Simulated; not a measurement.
TaO2:

```
Ta O
1.0
     5.00715    0.00000    0.00000
     0.00000    5.00715    0.00000
     0.00000    0.00000    2.87610
Ta O
2 4
Direct
  0.50000 0.50000 0.00000
  0.00000 0.00000 0.50000
  0.78528 0.78528 0.00000
  0.21472 0.21472 0.00000
  0.28528 0.71472 0.50000
  0.71472 0.28528 0.50000
```

The cell comes from a database or a generator and needn't be the stable form of this composition.

Base run:

- Program: an electronic-structure code
- Functional: r2SCAN
- Potentials or basis: built-in PAW
- Cutoff: 500 eV (not typed: the program's choice for these potentials)
- k mesh: 6 × 6 × 9
- Occupations: fermi-dirac, width 0.05 eV
- Spin: no spin polarisation

Its results: band gap on the k mesh none (metal or under the smearing width); pressure -6.9 GPa; largest force 0.145 eV/Å.

The run is repeated on the same cell with these changes: functional from r2SCAN to LDA; cutoff from 500 eV (not typed: the program's choice for these potentials) to 420 eV (not typed: the program's choice for these potentials). What comes out?

Band gap on the k mesh none (metal or under the smearing width); pressure -14.1 GPa; largest force 0.409 eV/Å.

Caveats: spin-orbit coupling is left out, which moves the levels of the heavy elements; the PAW data sets come from PBE, with cores solved anew for the run's functional, which leaves a small shift of forces and pressure.

Wall time of the runs with 6 atoms in the input: LDA band structure, 21 s; r2SCAN band structure, 36 s. They ran on 2 threads of Arm Neoverse N1. Launch command: `dft run input.yaml --threads 2 --pin off --max-ram 5632MiB --backend cpu --events-out ev --progress --plain --runs-dir out`. This isn't a like-for-like benchmark. The hosts were shared, so the times are rough. The program was a development build.
